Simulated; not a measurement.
## Putting Cu into TiS$_{2}$

The calculation used DFT PBE+D3(BJ), scalar-relativistic, plane waves, PAW.

Settings: cutoff 420 eV, Γ-centred mesh 12×12×6 on the computed 3-atom cell, Gaussian smearing of 0.10 eV; no spin polarisation for the host; each changed cell takes a mesh and smearing chosen by its own gap and starts from the host's moments or customary ones, or runs without spin. Cells and atoms are relaxed to the nearest stationary point that keeps the symmetry of their start (forces under 0.02 to 0.04 eV/Å, stress under 0.1 to 0.2 GPa); energies are at zero smearing, without zero-point or thermal terms.

Relaxed host (gap on the mesh 0 eV):

```
Ti S
1.0
     3.35895    0.00000    0.00000
    -1.67947    2.90893    0.00000
     0.00000    0.00000    5.52368
Ti S
1 2
Direct
  0.00000 0.00000 0.00000
  0.33333 0.66667 0.25877
  0.66667 0.33333 0.74123
```

Cases: (1) 1 Cu in a 1×1×1 repeat of the cell, at (0.000 0.000 0.500) in fractions of that repeat, 2.35 Å from the nearest atom of the relaxed host; (2) 1 Cu in a 2×2×1 repeat of the cell, at (0.000 0.000 0.500) in fractions of that repeat, 2.35 Å from the nearest atom of the relaxed host.

Question: Give the energy per Cu taken from Cu metal (negative: uptake is favourable), the mean voltage, the swelling and the final surroundings.

Answer:
```tsv
case	formula	energy per Cu (eV)	mean voltage (V)	ΔV (%)	principal strains (%)	nearest host atoms of the first Cu	gap (eV)
1	TiCuS2	0.12	-0.12	+8.5	+5.2 +1.6 +1.6	6 (S) from 2.44 Å	0
2	Ti4CuS8	-0.41	0.41	+3.0	+3.2 -0.1 -0.1	6 (S) from 2.41 Å	0
```

Each ion keeps what symmetry its start has, so a lower place off a symmetric site can be missed, above all for H.

Voltages count 1 electron per Cu and hold for the ions inside the host, not for its break-up into other phases.

Relaxed structure of case 2, the lowest per ion:

```
CELL_PARAMETERS angstrom
6.71228 0.00000 0.00000
-3.35614 5.81301 0.00000
0.00000 0.00000 5.70144
ATOMIC_POSITIONS crystal
Ti 0.00000 0.00000 0.00000
Ti 0.00000 0.50000 0.00000
Ti 0.50000 0.00000 0.00000
Ti 0.50000 0.50000 0.00000
S 0.16863 0.33726 0.25471
S 0.16863 0.83137 0.25471
S 0.66667 0.33333 0.25134
S 0.66274 0.83137 0.25471
S 0.33726 0.16863 0.74529
S 0.33333 0.66667 0.74866
S 0.83137 0.16863 0.74529
S 0.83137 0.66274 0.74529
Cu 0.00000 0.00000 0.50000
```

Spin polarisation was left out, and a magnetic state may lie lower.

Cost: 3 runs of about 1.8 core-minutes in all, on Intel Xeon 6975P-C (Granite Rapids) (shared hosts).